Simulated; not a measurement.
**BaSeO4: do the settings matter for the field gradients?**

This input was run with an electronic-structure code:

```yaml
crystal:
  lattice:
    - [9.09971333, 0.0, 0.0]
    - [0.0, 5.69226862, 0.0]
    - [0.0, 0.0, 7.40285603]
  atoms:
    - { symbol: Ba, position: [0.68231527, 0.25, 0.342312] }
    - { symbol: Ba, position: [0.31768473, 0.75, 0.657688] }
    - { symbol: Ba, position: [0.81768473, 0.75, 0.842312] }
    - { symbol: Ba, position: [0.18231527, 0.25, 0.157688] }
    - { symbol: Se, position: [0.56391439, 0.25, 0.81442804] }
    - { symbol: Se, position: [0.43608561, 0.75, 0.18557196] }
    - { symbol: Se, position: [0.93608561, 0.75, 0.31442804] }
    - { symbol: Se, position: [0.06391439, 0.25, 0.68557196] }
    - { symbol: O, position: [0.41877453, 0.51486813, 0.31661774] }
    - { symbol: O, position: [0.58122547, 0.01486813, 0.68338226] }
    - { symbol: O, position: [0.08122547, 0.48513187, 0.81661774] }
    - { symbol: O, position: [0.91877453, 0.98513187, 0.18338226] }
    - { symbol: O, position: [0.58122547, 0.48513187, 0.68338226] }
    - { symbol: O, position: [0.41877453, 0.98513187, 0.31661774] }
    - { symbol: O, position: [0.91877453, 0.51486813, 0.18338226] }
    - { symbol: O, position: [0.08122547, 0.01486813, 0.81661774] }
    - { symbol: O, position: [0.89981023, 0.25, 0.59300065] }
    - { symbol: O, position: [0.10018977, 0.75, 0.40699935] }
    - { symbol: O, position: [0.60018977, 0.75, 0.09300065] }
    - { symbol: O, position: [0.39981023, 0.25, 0.90699935] }
    - { symbol: O, position: [0.1995709, 0.25, 0.53756985] }
    - { symbol: O, position: [0.8004291, 0.75, 0.46243015] }
    - { symbol: O, position: [0.3004291, 0.75, 0.03756985] }
    - { symbol: O, position: [0.6995709, 0.25, 0.96243015] }
kpoints:
  mp_grid: { grid: [3, 4, 4] }
scf:
  occupations: { method: fermi_dirac, width: 0.02 }
hamiltonian:
  xc: pbe
  pseudopotentials: { kind: paw }
output:
  forces: true
  stress: true
  populations: true
  efg:
    quadrupole_moments_barn: { Ba: 0.236, O: -0.02558 }
    contact_densities: true
total_charge: -1
basis:
  ecutrho_ratio: 8
```

```sh
dft run input.yaml --threads 1 --pin off --max-ram 3072MiB --backend cpu --events-out ev --progress --plain --runs-dir out
```

It converged. Of its output the block on the nuclei alone is shown, without the SCF iterations, energies, forces and stress (one atom of each set):

```
--- PAW observables at the nuclei: V_zz in 10²¹ V/m², potentials from the cell's mean, atoms counted from 1 ---
  atom   1  Ba V_zz =    +7.088328   η = 0.7483   by run symmetry: allowed   C_q = +40.4492 MHz
            electrostatic potential = -9622.197318 V   contact ρ = 2065457.771100 e/Å³
  atom   5  Se V_zz =    -0.952858   η = 0.5401   by run symmetry: allowed
            electrostatic potential = -4706.244209 V   contact ρ = 262861.768921 e/Å³
  atom   9  O  V_zz =   +14.426687   η = 0.0233   by run symmetry: allowed   C_q = -8.9232 MHz
            electrostatic potential = -622.977078 V   contact ρ = 2160.101907 e/Å³
  atom  17  O  V_zz =   +14.861665   η = 0.0168   by run symmetry: allowed   C_q = -9.1923 MHz
            electrostatic potential = -623.076569 V   contact ρ = 2159.984404 e/Å³
  atom  21  O  V_zz =   +14.976312   η = 0.0099   by run symmetry: allowed   C_q = -9.2632 MHz
            electrostatic potential = -623.064877 V   contact ρ = 2160.435951 e/Å³
```

Question: Can these gradients be trusted, and how do they compare with a run on standard settings?

Answer: Only as results of these settings. Against the standard input the change is `total_charge`: not typed → -1; `basis.ecutrho_ratio`: not typed → 8. A site carries the number of its first atom; V_zz in 10²¹ V/m².

```csv
site,atom,V_zz standard,η standard,V_zz here,η here
Ba,1,6.71,0.78,7.09,0.75
Se,5,-0.86,0.46,-0.95,0.54
O9,9,15.90,0.02,14.43,0.02
O17,17,16.64,0.01,14.86,0.02
O21,21,16.61,0.01,14.98,0.01
```

The largest change of V_zz is on O17, from 16.64 to 14.86. In per cent, |V_zz| changes by +6 on Ba, -11 to -9 on O (all sites that start above 2). The changed cell holds a charge of -1 on a uniform background, so it isn't the neutral crystal. It has an odd number of electrons and no spin polarisation, so the extra carrier is shared by both spins and spread out, where a real one carries spin and can localise. At these positions the changed run has forces up to 1.5 eV/Å, so its atoms aren't at their own equilibrium. The gap no longer holds the Fermi energy in the changed run, so its gradients also hang on the k-mesh and the smearing. SCF iterations: 8 and 9.

On the reference run: The largest force is 0.5 eV/Å, so the atoms aren't at the calculated equilibrium and relaxing them would move these values. Without spin–orbit coupling (the program notes it for Ba) the gradients can shift by some per cent, and by up to a factor of two, as the program warns.

Cost: of two timed runs behind this (inputs of 24 atoms), the shorter took 46 s of wall time and the longer 47 s, on one thread of Intel Xeon Platinum 8581C (Emerald Rapids). The hosts were shared with other jobs. The program was a development build.
